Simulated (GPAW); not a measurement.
A calculation with GPAW 26.7.0 of TaC (ASE script, structure from a POSCAR):

File run.py:

```python
from ase.dft.bandgap import bandgap
from ase.io import read, write
from ase.units import GPa
from gpaw import GPAW, PW

atoms = read('POSCAR')

calc = GPAW(mode=PW(650),
            xc='PBE',
            kpts={'size': (8, 8, 8), 'gamma': True},
            occupations={'name': 'fermi-dirac', 'width': 0.05},
            nbands=19,
            maxiter=120,
            txt='gpaw.txt')
atoms.calc = calc
energy = atoms.get_potential_energy()
forces = atoms.get_forces()
stress = atoms.get_stress()
calc.write('gs.gpw')
write('result.traj', atoms)
print(f'Energy: {energy:.6f} eV')
print('Forces (eV/A):')
print(forces.round(4))
print('Stress (GPa):', (stress / GPa).round(3))
print('Fermi level:', round(calc.get_fermi_level(), 4), 'eV')
print(f'Gap: {bandgap(calc)[0]:.4f} eV, direct: {bandgap(calc, direct=True)[0]:.4f} eV')
```

POSCAR

```
TaC
1.0
    0.0000000000      2.2230000000      2.2230000000
    2.2230000000      0.0000000000      2.2230000000
    2.2230000000      2.2230000000      0.0000000000
Ta C
1 1
Direct
    0.0000000000      0.0000000000      0.0000000000
    0.5000000000      0.5000000000      0.5000000000
```

Potentials or basis: GPAW PAW data sets (gpaw-data 1.2.1), pw.

Run with:

```console
$ OMP_NUM_THREADS=1 python run.py
```

Task: Write the same calculation in another form: ASE script, structure typed inline.

Result: As run:

Contents of run.py:

```python
from ase import Atoms
from ase.dft.bandgap import bandgap
from ase.io import write
from ase.units import GPa
from gpaw import GPAW, PW

atoms = Atoms(['Ta', 'C'],
              cell=[[0.0, 2.223, 2.223],
                    [2.223, 0.0, 2.223],
                    [2.223, 2.223, 0.0]],
              scaled_positions=[[0.0, 0.0, 0.0],
                                [0.5, 0.5, 0.5]],
              pbc=True)

calc = GPAW(mode=PW(650),
            xc='PBE',
            kpts={'size': (8, 8, 8), 'gamma': True},
            occupations={'name': 'fermi-dirac', 'width': 0.05},
            nbands=19,
            maxiter=120,
            txt='gpaw.txt')
atoms.calc = calc
energy = atoms.get_potential_energy()
forces = atoms.get_forces()
stress = atoms.get_stress()
calc.write('gs.gpw')
write('result.traj', atoms)
print(f'Energy: {energy:.6f} eV')
print('Forces (eV/A):')
print(forces.round(4))
print('Stress (GPa):', (stress / GPa).round(3))
print('Fermi level:', round(calc.get_fermi_level(), 4), 'eV')
print(f'Gap: {bandgap(calc)[0]:.4f} eV, direct: {bandgap(calc, direct=True)[0]:.4f} eV')
```

Potentials or basis: GPAW PAW data sets (gpaw-data 1.2.1), pw.

Run with:

```bash
$ OMP_NUM_THREADS=1 python run.py
```

Both were run:

|  | ASE script, structure from a POSCAR | ASE script, structure typed inline |
| --- | --- | --- |
| Pressure | 7.5 GPa | 7.5 GPa |
| Band gap on the k mesh | none (metal or under the smearing width) | none (metal or under the smearing width) |

Keys that steer only the numerical path or the files written may differ.

Caveat: the cutoff is short for stress and forces, so pressures can be off by a GPa or more.

Time and hardware: of two timed runs behind this (PBE single point; inputs of 2 atoms), the shorter took 10 s of wall time and the longer 11 s, on one thread of Arm Neoverse V1 or Intel Xeon Platinum 8259CL (Skylake/Cascade Lake). The hosts were shared with other jobs.
